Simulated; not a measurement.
One input on several machines: r2SCAN, a 2×2×1 supercell of ThTeO (P4/nmm)

Program: an electronic-structure code. No other job shared the machine, and each run was timed once from launch to exit. Hardware: an Arm Neoverse N1 node (56 of its 64 cores, memory capped at 64 GiB); a node with eight NVIDIA H100 80GB cards and 96 AMD EPYC 7R13 cores. Times and memory are rounded to two significant figures, and ratios are formed from the unrounded values. A row is a single run, so small differences between rows aren't established. Precision is the program's default, which can work at lower precision in parts of a run. Card memory is the largest of readings taken every 0.4 s, so short peaks can be missed, and it isn't given for runs under about 3 s. It shows what a run took, which needn't be the least that it can run in: the program holds more work at once where threads and free memory allow.

Commands are shown without the flags for output files and display.

The PAW files were made with PBE. For this functional the program regenerates the frozen cores at set-up.

- atoms: 24
- valence electrons: 272
- cell volume: 510.5 Å³
- cutoff (chosen by the program): 500 eV
- k mesh: 4×4×5
- k points solved: 18
- symmetry operations used (translations within a supercell counted): 64
- plane waves at Γ: 12943
- dense FFT grid: 64×64×60
- bands at the start: 160
- spin: none
- first density: atoms corrected by the program's trained network

The input file:

```yaml
crystal:
  lattice:
    - [8.234600, 0.000000, 0.000000]
    - [0.000000, 8.234600, 0.000000]
    - [0.000000, 0.000000, 7.528900]
  atoms:
    - { symbol: Th, position: [0.250000, 0.000000, 0.171160] }
    - { symbol: Th, position: [0.000000, 0.250000, 0.828840] }
    - { symbol: Te, position: [0.250000, 0.000000, 0.634210] }
    # ... 20 more atoms, left out here ...
    - { symbol: O, position: [0.750000, 0.750000, 0.000000] }
kpoints:
  mp_grid: { grid: [4, 4, 5] }
hamiltonian:
  xc: r2scan
scf:
  occupations: { method: gaussian, width: 0.1 }
output: { forces: true }
```

The log of this input tells: bands 160→158. «bands a→b»: once the levels showed a gap the program dropped high empty bands and went on with b of the a at the start.

```
machine share                                           command  wall time  SCF clock  outside it  CPU time  SCF iterations  threads  the cards share  host memory (GiB)  fullest card (GiB)
     1 × H100  dft run input.yaml --backend cuda --devices 1      3.1 s      1.1 s       2.0 s      16 s               7       48                                 1.5                  17
     8 × H100  dft run input.yaml --backend cuda --devices 8      7.4 s     0.77 s       6.7 s      18 s               7      8×8         k points                3.2                 3.8
```

The SCF clock is the program's own. It runs from the start of the first SCF loop to the final result and holds forces, stress, later SCFs and response steps. Outside it lie start-up, exit and the set-up ahead of the first loop, which depends on the cell and the method.

Threads written as a×b are a pools of b host workers, as the log lists them; the log's own count of threads can differ.

Among these rows the slowest by wall time (8 × H100) takes 2.4 times as long as the fastest (1 × H100). Up to 90 % of a wall time lies outside the SCF clock (8 × H100), so the wall times show the speed at the clocked work only in part. On the SCF clock alone the slowest (1 × H100) takes 1.4 times as long as the fastest (8 × H100). The fastest takes under 2 s, so this ratio is rough.

Question: How long does the same input take on 56 threads, Neoverse N1 (taskset -c 8-63 dft run input.yaml --threads 56 --backend cpu --max-ram 64GiB)?

Answer: 7.2 s, in 7 SCF iterations, about 3 % less than the time on 8 × H100 (too small a difference for single runs to establish); peak host memory 10 GiB. Of the wall time 6.3 s is on the SCF clock and 0.84 s outside. On the SCF clock alone it is 6.3 s against 0.77 s.
